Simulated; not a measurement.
InGaAs₂: ideal shear of a crystal plane

Method: DFT r2SCAN, scalar-relativistic, plane waves, PAW. Cutoff 500 eV, Γ-centred 9×9×2 k-points, Gaussian smearing of 0.03 eV. No spin polarisation. Energies are free energies at this smearing, counted from the undisturbed cell; pressure is positive in compression.

Reference structure (relaxed at this level; it needn't be the usual structure):

```yaml
crystal:
  lattice:
    - [-2.08169, -3.60559, 0.00000]
    - [2.08169, -3.60559, 0.00000]
    - [0.00000, 0.00000, 20.48012]
  atoms:
    - { symbol: In, position: [0.00000, 0.00000, 0.39785] }
    - { symbol: In, position: [0.33333, 0.33333, 0.73118] }
    - { symbol: In, position: [0.66667, 0.66667, 0.06452] }
    - { symbol: Ga, position: [0.00000, 0.00000, 0.89823] }
    - { symbol: Ga, position: [0.33333, 0.33333, 0.23156] }
    - { symbol: Ga, position: [0.66667, 0.66667, 0.56489] }
    - { symbol: As, position: [0.00000, 0.00000, 0.77873] }
    - { symbol: As, position: [0.33333, 0.33333, 0.11206] }
    - { symbol: As, position: [0.66667, 0.66667, 0.44539] }
    - { symbol: As, position: [0.00000, 0.00000, 0.26880] }
    - { symbol: As, position: [0.33333, 0.33333, 0.60213] }
    - { symbol: As, position: [0.66667, 0.66667, 0.93546] }
```

The cut lies on the cell's a–b face, a (0 0 -1) plane (indices in the standard cell, whose axes needn't be the Cartesian ones shown) of area 15.01 Å², between layers 2.64 Å apart. Vector c is tilted by f times 1·a + 1·b (length 7.211 Å) with the atoms' Cartesian places fixed: one unrelaxed fault a cell. The traction is dγ/du, the slope of γ against the slip u in Å.

| f | γ (mJ/m²) | traction (GPa) |
| --- | --- | --- |
| 0.0000 | 0 | 0.0 |
| 0.0833 | 120 | 4.3 |
| 0.1667 | 523 | 8.8 |
| 0.2500 | 1084 | 8.5 |
| 0.3333 | 1370 | 0.0 |
| 0.4167 | 1196 | -4.1 |
| 0.5000 | 1005 | -1.8 |
| 0.6667 | 1049 | 0.0 |
| 0.8333 | 456 | -7.3 |

Read off the first barrier and the stress needed to climb it, and compare with Frenkel's sinusoid.

The first sampled maximum lies at f = 0.333, a slip of 2.40 Å, with γ ≈ 1370 mJ/m², which stands in for the unstable fault energy γ_us, and the steepest sampled slope before it is 8.8 GPa. A sinusoid γ = γ_us sin²(πu/λ) with its maximum there has λ = 4.81 Å and a largest slope πγ_us/λ = 9.0 GPa (1 mJ/m² per Å = 0.01 GPa). The stand-in is too high: a rotation axis of order three or more passes through this point, so the curvature is the same in every direction of the plane and the point is a peak of the γ-surface, which slip goes round.

Is there a metastable fault on this line?

The samples dip to a local minimum of 1005 mJ/m² at f = 0.500. It lies off the rotation axes, between two maxima that lie on them, so it is most likely the pass between two peaks of the γ-surface: a saddle for slip across the line, a better estimate of γ_us, and no metastable fault.

The cut is rigid; relaxing the faces lowers these energies and usually the stresses.

The gap closes along the scan, which can put kinks into the curve.

Cost: 9 runs of about 14 core-minutes in all, on AMD EPYC 9R45 (Zen 5) (shared hosts).